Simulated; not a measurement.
The system is YCl.

```
CELL_PARAMETERS angstrom
1.87615 1.08320 9.17500
-1.87615 1.08320 9.17500
0.00000 -2.16639 9.17500
ATOMIC_POSITIONS crystal
Y 0.78317 0.78317 0.78317
Y 0.21683 0.21683 0.21683
Cl 0.61170 0.61170 0.61170
Cl 0.38830 0.38830 0.38830
```

Base run:

```yaml
Program: an electronic-structure code
Functional: PBEsol
Potentials_or_basis: all-electron LAPW, scalar-relativistic
Cutoff: 181 eV
Density_cutoff: 726 eV
Basis_error_allowed: 0.002 eV/atom
k_mesh: 8 × 8 × 8
Occupations: fermi-dirac, width 0.05 eV
Spin: no spin polarisation
```

Its results: pressure -0.6 GPa; largest force 0.146 eV/Å.

Q: The run is repeated on the same cell with these changes: functional from PBEsol to LDA. What comes out?

A: Pressure -2.5 GPa; largest force 0.221 eV/Å.

LDA binds more tightly than PBEsol, so the same cell stands under less pressure.

Not every run made on this cell is shown here.

Wall time of the runs with 4 atoms in the input: PBEsol band structure, 35 s; LDA band structure, 35 s. They ran on 2 threads of Arm Neoverse V1. This isn't a like-for-like benchmark. The hosts were shared, so the times are rough. The program was a development build.
